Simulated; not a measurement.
A plane-wave DFT run (scalar-relativistic PAW potentials unless the input names others): input and command.

```yaml
crystal:
  lattice:
    - [2.6576915771, -2.6286132086, 0.0149650551]
    - [2.6576915771, 2.6286132086, -0.0149650551]
    - [0.0, -0.0241467989, 4.0943527657]
  atoms:
    - { symbol: H, position: [0.9546963586, 0.0453036414, 0.0581926947] }
    - { symbol: H, position: [0.3955605753, 0.6044394247, 0.3861484704] }
    - { symbol: H, position: [0.6044394247, 0.3955605753, 0.6138515296] }
    - { symbol: H, position: [0.0453036414, 0.9546963586, 0.9418073053] }
basis:
  ecutwfc: 420
kpoints:
  mp_grid: { grid: [6, 6, 6] }
hamiltonian:
  xc: pbe
scf:
  occupations: { method: gaussian, width: 0.02 }
  convergence: { dr2_threshold: 1.0e-16 }
  max_iter: 75
output:
  forces: true
  eigenvalues: true
  stress: true
```

```bash
dft run input.yaml --threads 1 --pin off --max-ram 1331MiB --backend cpu --events-out ev --progress --plain --runs-dir out
```

Abridged log:
```
Basis set: ecut = 420 eV, 1111 PW (Γ), exchange–correlation on 50×50×60 points (8 copies of the dense FFT grid, shifted against one another)
Bands: 6, of which v1, the nominal top of the filled ones, is band 2 counted from 1 (1 counted from 0)
Symmetry: 4 space group operations
k-points: 68 of 216
SCF iter   1: F=—  HF=-60.704910 eV  |F-HF|=—  |Δ(HF+E_count)|=         —  Δρ=1.53e-3  dr2=1.37e-3  ethr=1.77e-3  ⟨swp⟩=3.6  Hψ=3237  notcnv=0
SCF iter   2: F=—  HF=-60.706142 eV  |F-HF|=—  |Δ(HF+E_count)|=   1.23e-3  Δρ=7.89e-4  dr2=2.92e-4  ethr=3.43e-5  ⟨swp⟩=2.1  Hψ=1229  notcnv=0
SCF iter   3: F=—  HF=-60.706670 eV  |F-HF|=—  |Δ(HF+E_count)|=   5.28e-4  Δρ=6.46e-5  dr2=1.96e-6  ethr=7.30e-6  ⟨swp⟩=2.6  Hψ=797  notcnv=0
SCF iter   4: F=—  HF=-60.706679 eV  |F-HF|=—  |Δ(HF+E_count)|=   8.50e-6  Δρ=1.94e-5  dr2=8.75e-8  ethr=4.91e-8  ⟨swp⟩=2.2  Hψ=544  notcnv=0
SCF iter   5: F=—  HF=-60.706679 eV  |F-HF|=—  |Δ(HF+E_count)|=   3.87e-7  Δρ=2.69e-6  dr2=3.13e-9  ethr=2.19e-9  ⟨swp⟩=2.0  Hψ=544  notcnv=0
SCF iter   6: F=—  HF=-60.706679 eV  |F-HF|=—  |Δ(HF+E_count)|=   1.41e-9  Δρ=7.40e-8  dr2=2.64e-12  ethr=7.83e-11  ⟨swp⟩=2.3  Hψ=544  notcnv=0
SCF iter   7: F=—  HF=-60.706679 eV  |F-HF|=—  |Δ(HF+E_count)|=  1.74e-11  Δρ=2.81e-8  dr2=3.06e-13  ethr=6.60e-14 (applied; sched 1.00e-12)  ⟨swp⟩=2.0  Hψ=544  notcnv=0
SCF iter   8: F=—  HF=-60.706679 eV  |F-HF|=—  |Δ(HF+E_count)|=  3.55e-14  Δρ=1.01e-9  dr2=3.07e-16  ethr=7.64e-15 (applied; sched 1.00e-12)  ⟨swp⟩=2.0  Hψ=533  notcnv=0
SCF iter   9: F=-60.706679 eV  HF=-60.706679 eV  |F-HF|=1.42e-14  |Δ(HF+E_count)|=  7.11e-15  Δρ=8.08e-11  dr2=1.61e-18  ethr=1.00e-12  ⟨swp⟩=2.1  Hψ=756  notcnv=0
SCF 1 converged in 9 iterations: F = -60.706679 eV  dr2 = 1.61e-18
SCF converged after 9 iterations
Free energy (F): -60.706679 eV
Harris-Foulkes:  -60.706679 eV  (|F-HF|=1.42e-14)
Internal energy: -60.706679 eV  (E = F + TS)
E sigma→0 (E₀):  -60.706679 eV
Fermi energy:    -4.140721 eV
--- Forces (eV/Å), atoms counted from 1 ---
  atom   1  H      0.00000000     2.59915140     2.61111231
  atom   2  H      0.00000000    -3.17870987     2.70967729
  atom   3  H      0.00000000     3.17870987    -2.70967729
  atom   4  H      0.00000000    -2.59915140    -2.61111231
--- Stress (GPa, compression-positive) ---
        0.157044       0.000000       0.000000
        0.000000      -6.330103      11.812654
        0.000000      11.812654      -3.498570
  P = ⅓ Tr σ = -3.2239 GPa (-32.239 kbar)
```

One setting here is needlessly strict: a threshold far tighter than needed (scf.convergence.dr2_threshold: not typed → 1e-16). It leaves the result as it was and can only cost iterations: the run converged in 9 SCF iterations (reference: 6) with an energy at zero smearing within 0.01 meV/atom of the reference's, pressure -3.22 GPa, largest force 4.177 eV/Å, gap on the mesh 4.01 eV. A reference run from the same start on usual settings converged with pressure -3.22 GPa, largest force 4.177 eV/Å, gap on the mesh 4.01 eV.

Of two timed runs behind this (inputs of 4 atoms), the shorter needed 2.8 s of wall time and the longer 3.6 s, on one thread (processor not recorded). For example: PBE single point, 3.6 s. The program was a development build.
